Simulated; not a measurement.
Runs of the program on Ge. It takes space group I4_1/amd (No. 141, tetragonal). The conventional cell has a = 5.149 Å, b = 5.149 Å, c = 2.795 Å, α = 90.00°, β = 90.00°, γ = 90.00°. Around Ge (site symmetry -4m2) lie 6 Ge at 2.67 to 2.79 Å. This isn't the form of Ge at room conditions, which is diamond.

```csv
task,level,cell,k mesh,cutoff (eV),smearing,basis error allowed,mesh quality,gap on the mesh (eV),pressure (GPa),relaxed volume (Å³/atom)
single point,PBEsol,as given,11 × 11 × 11,255,gaussian 0.02 eV,0.001 eV/atom,not flagged,none,(b),-
single point,PBE,as given,11 × 11 × 11,254,gaussian 0.015 eV,0.001 eV/atom,not flagged,none,3.3,-
relaxation of cell and atoms,RPBE+D3(BJ),relaxed,11 × 11 × 11,-,fermi-dirac 0.05 eV,0.001 eV/atom,not flagged,-,0.0,(a)
band structure,PBE,as given,11 × 11 × 11,254,fermi-dirac 0.05 eV,0.001 eV/atom,not flagged,-,3.2,-
single point,PBE,as given,4 × 4 × 4,213,fermi-dirac 0.02 eV,0.004 eV/atom,coarse,none,3.0,-
relaxation of cell and atoms,revPBE+D3(BJ),relaxed,11 × 11 × 11,-,fermi-dirac 0.05 eV,0.001 eV/atom,not flagged,-,0.0,18.19
single point,PBE,as given,11 × 11 × 11,254,gaussian 0.026 eV,0.001 eV/atom,not flagged,none,3.2,-
single point,PBE,as given,11 × 11 × 11,254,gaussian 0.024 eV,0.001 eV/atom,not flagged,none,3.3,-
relaxation of cell and atoms,BLYP+D4,relaxed,11 × 11 × 11,-,fermi-dirac 0.05 eV,0.001 eV/atom,not flagged,-,0.0,19.45
relaxation of cell and atoms,PBE+D3(BJ),relaxed,11 × 11 × 11,-,fermi-dirac 0.05 eV,0.001 eV/atom,not flagged,-,0.0,18.56
single point,PBE,as given,11 × 11 × 11,254,gaussian 0.016 eV,0.001 eV/atom,not flagged,none,3.3,-
band structure,LDA,as given,11 × 11 × 11,255,fermi-dirac 0.05 eV,0.001 eV/atom,not flagged,-,-2.4,-
```

Alike in all rows: potentials or basis all-electron LAPW, scalar-relativistic; no spin polarisation.

Problem. Fill in the values left out.

Solution. (a) 15.66; (b) -0.5.

Caveats: some runs use coarse meshes; the volume moved by over 15 % (some runs); the k mesh is thin for a metal, which can move the energy by tens of meV per atom (some runs).

A k mesh can miss the band edges, and the runs leave out spin-orbit coupling on Ge.

A gap of «none» marks a metal or a gap under the smearing width.

Cost: 12 timed runs behind this (inputs of 2 atoms) took 4.6 s to 3.2 min of wall time each (median 57 s), on one thread of Intel Xeon at 2.5 GHz (Skylake/Cascade Lake). Of these: PBE single point (5 runs), 4.6 to 53 s each; PBEsol single point, 48 s; PBE band structure, 61 s; revPBE+D3(BJ) cell relaxation, 2.1 min; RPBE+D3(BJ) cell relaxation, 2.8 min; BLYP+D4 cell relaxation, 3.2 min. Launch command: `dft run input.yaml --threads 1 --pin off --max-ram 3072MiB --backend cpu --events-out ev --progress --plain --runs-dir out`. This isn't a like-for-like benchmark. The hosts were shared with other jobs. The program was a development build.
